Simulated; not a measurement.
This was printed by a script on the program, Python API, for an optical spectrum of GaSb, space group P6_3mc. What did the script look like? Use: r2SCAN, PAW, cutoff 600 eV, 6×6×4 k-points, fixed occupations.

Input file `POSCAR`:
```text
GaSb
1.0
   4.32051902    0.00000000    0.00000000
  -2.16025951    3.74167923    0.00000000
   0.00000000    0.00000000    7.13296547
Ga Sb
2 2
Direct
   0.66666667    0.33333333    0.50068308
   0.33333333    0.66666667    0.00068308
   0.66666667    0.33333333    0.87421692
   0.33333333    0.66666667    0.37421692
```

`python gasb_optics.py` gives:
```text
filling: insulating - valid up to 13.84 eV, 50 bands
strongest absorption at 3.25 eV, eps2 = 26.42
eps_inf, bands beyond those summed included: [14.515 14.515 14.664]
f-sum electrons: [20.911 20.911 20.903]
```

The script that was run (others could print the same):

Script `gasb_optics.py`:
```python
"""Independent-particle optical spectrum of GaSb."""

import dft as az
from ase.io import read
import matplotlib.pyplot as plt
import numpy as np

atoms = read("POSCAR", format="vasp")
xtal = az.Crystal.from_ase(atoms)

setup = (
    xtal.calculation()
    .functional("r2scan")
    .basis(600)
    .kpoints(6, 6, 4)
    .occupations("fixed")
    .optics(energy_step=0.05, nscf_kmesh=(6, 6, 4), broadening_width=0.3, spectra_wanted_up_to=8)
)
res = setup.run()
spectra = res.optics()
energy, filling = np.asarray(spectra.photon_energy_ev), spectra.band_filling
gapped = filling.kind == "insulating"
eps1 = np.asarray(filling.eps1 if gapped else filling.eps1_interband)[:3].mean(axis=0)
eps2 = np.asarray(filling.eps2 if gapped else filling.eps2_interband)[:3].mean(axis=0)
print("filling:", filling.kind, "- valid up to", round(spectra.valid_up_to_ev, 2), "eV,", spectra.n_bands, "bands")
top = min(12, spectra.valid_up_to_ev)
# mean of xx, yy and zz; between bands only where the bands are partly filled
shown = energy <= top
plt.figure(figsize=(4.8, 3.2))
plt.plot(energy[shown], eps1[shown], label="eps1")
plt.plot(energy[shown], eps2[shown], label="eps2")
plt.xlabel("photon energy (eV)")
plt.legend()
plt.tight_layout()
plt.savefig("optics.png", dpi=100)
peak = int(np.argmax(np.where(shown & (energy > 0.3), eps2, 0)))
print(f"strongest absorption at {energy[peak]:.2f} eV, eps2 = {eps2[peak]:.2f}")
if gapped:
    print("eps_inf, bands beyond those summed included:", np.round(filling.eps_inf[:3], 3))
print("f-sum electrons:", np.round(filling.get("f_sum_n_eff"), 3))
```

Caveats:
- Averages over directions belong to no single polarisation, least of all in layered crystals.
- The structure comes from a database of computed cells and needn't be a stable or known phase.
- Independent-particle spectra on Kohn-Sham bands hold no excitons, and semilocal gaps are too small.
- Hardware and time: 5.7 min on 1 thread of Intel(R) Xeon(R) Processor @ 2.30GHz (shared host), peak memory 1.3 GiB.
